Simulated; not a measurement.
Runs of the program on SnAs. The structure is cubic, space group Fm-3m (No. 225). The conventional cell has a = 5.681 Å, b = 5.681 Å, c = 5.681 Å, α = 90.00°, β = 90.00°, γ = 90.00°. Sn (site symmetry m-3m) is surrounded by 6 As at 2.84 Å. As (site symmetry m-3m) has 6 Sn at 2.84 Å as nearest neighbours.

```tsv
share of exact exchange	gap on the mesh (eV)	pressure (GPa)
0.05	none	(b)
0.15	none	(a)
0.1	none	3.2
0.3	none	1.1
0.5	none	-0.9
```

Alike in all rows: task single point; level HSE06 form with a typed share of exact exchange; potentials or basis built-in PAW; no spin polarisation; cell as given; k mesh 4 × 4 × 4; cutoff (eV) 420; smearing fermi-dirac 0.05 eV; the mesh is coarse, so values aren't converged.

**Question.** Fill in the values left out.

**Answer.** (a) 2.7; (b) 3.8.

Caveats: all runs use coarse meshes; the PAW data sets come from PBE, with cores solved anew for the run's functional, which leaves a small shift of forces and pressure; the thresholds are loose for stress.

A k mesh can miss the band edges, and the runs leave out spin-orbit coupling on As, Sn.

A gap of «none» marks a metal or a gap under the smearing width.

Time and hardware: 5 timed runs behind this (inputs of 2 atoms) took 7.4 to 8.2 s of wall time each (median 7.8 s), on 2 threads of Arm Neoverse V2 or Intel Xeon 6975P-C (Granite Rapids). The hosts were shared, so the times are rough. The program was a development build.
